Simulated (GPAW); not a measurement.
Runs of GPAW 26.7.0 on TiSe2. The structure is trigonal, space group P-3m1 (No. 164). Conventional cell: a = 3.536 Å, b = 3.536 Å, c = 6.004 Å, α = 90.00°, β = 90.00°, γ = 120.00°. Se (site symmetry 3m) is surrounded by 3 Ti at 2.55 Å. Ti (site symmetry -3m) is surrounded by 6 Se at 2.55 Å. 

| task | level | potentials or basis | spin | cell | k mesh | cutoff (eV) | band path | band points | older calculator (legacy_gpaw) | spin axis theta (degrees) | spin axis phi (degrees) | mesh quality | gap on the mesh (eV) | pressure (GPa) | relaxed volume (Å³/atom) | largest force (eV/Å) |
| --- | --- | --- | --- | --- | --- | --- | --- | --- | --- | --- | --- | --- | --- | --- | --- | --- |
| band structure | LDA | PAW data sets generated in the run's folder for this functional, pw | off | as given | 6 × 6 × 3 | 600 | GMKGALHA,LM,KH | 80 | - | - | - | not flagged | - | -4.8 | - | 0.23 |
| band structure | optB88-vdW | GPAW PAW data sets (gpaw-data 1.2.1), pw | SOC, no magnetisation | as given | 6 × 6 × 3 | 600 | GMKGALHA,LM,KH | 60 | yes | 90 | 45 | not flagged | - | - | - | (b) |
| relaxation of cell and atoms | BP86+D3(BJ) | PAW data sets generated in the run's folder for this functional, pw | off | relaxed | 6 × 6 × 3 | 600 | - | - | - | - | - | not flagged | none | 0.0 | (a) | - |
| relaxation of cell and atoms | LDA | the program's PAW data sets (release 1.2.1) made for this functional, pw | off | relaxed | 6 × 6 × 3 | 600 | - | - | - | - | - | not flagged | none | 0.1 | 19.68 | 0.02 |
| relaxation of cell and atoms | BLYP+D3(BJ) | PAW data sets generated in the run's folder for this functional, pw | off | relaxed | 6 × 6 × 3 | 600 | - | - | - | - | - | not flagged | none | 0.1 | 20.42 | - |
| relaxation of cell and atoms | AM05 | PAW data sets generated in the run's folder for this functional, pw | off | relaxed | 6 × 6 × 3 | 600 | - | - | - | - | - | not flagged | none | 0.0 | (c) | - |
| band structure | TASK | GPAW PAW data sets (gpaw-data 1.2.1), pw | SOC, no magnetisation | as given | 6 × 6 × 3 | 600 | GMKGALHA,LM,KH | 60 | - | 90 | 45 | not flagged | - | 8.5 | - | 0.17 |
| relaxation of cell and atoms | PBEsol+D3 | PAW data sets generated in the run's folder for this functional, pw | off | relaxed | 6 × 6 × 3 | 600 | - | - | - | - | - | not flagged | none | 0.0 | 19.88 | - |
| one-shot levels on a semilocal density | LDA | the program's PAW data sets (release 1.2.1) made for this functional, pw | off | as given | 5 × 5 × 3 | 500 | - | - | - | - | - | coarse | none | -4.8 | - | 0.19 |

Alike in all rows: smearing fermi-dirac 0.05 eV.

Task: Estimate the missing entries.

Result: (a) 18.97; (b) 0.25; (c) 21.60.

Caveats: some runs use coarse meshes; the real-space grid changes only in steps as the cell moves (some runs); spin-orbit coupling was added after a scalar SCF, so levels and gaps hold it while energy, forces, pressure and moments don't (some runs); this program's spin-orbit splittings come out too wide for heavy elements (some runs); the PAW data sets were made with another functional, which shifts forces and pressure a little (some runs); the volume moved by -12 % from the deposited cell, more than functionals usually miss (some runs); this functional lacks dispersion, which binds the layers, so the pressure and a relaxed spacing across them are unreliable (some runs); the cutoff is short for stress and forces, so pressures can be off by a GPa or more (some runs).

A k mesh can miss the band edges, and rows without SOC leave out spin-orbit coupling on Se.

A gap of «none» marks a metal or a gap under the smearing width.

Runs at the PBE level aren't shown here.

Time and hardware: 9 timed runs behind this (inputs of 3 atoms) took 44 s to 7.9 min of wall time each (median 2 min), on one thread of Arm Neoverse V2 or Intel Xeon at 2.7 GHz. Among them: optB88-vdW band structure, 44 s; LDA band structure, 53 s; BP86+D3(BJ) cell relaxation, 1.8 min; PBEsol+D3 cell relaxation, 2 min; AM05 cell relaxation, 2.6 min; LDA cell relaxation, 7.9 min. Each time covers all that its run computed. The hosts were shared, so the times are rough.
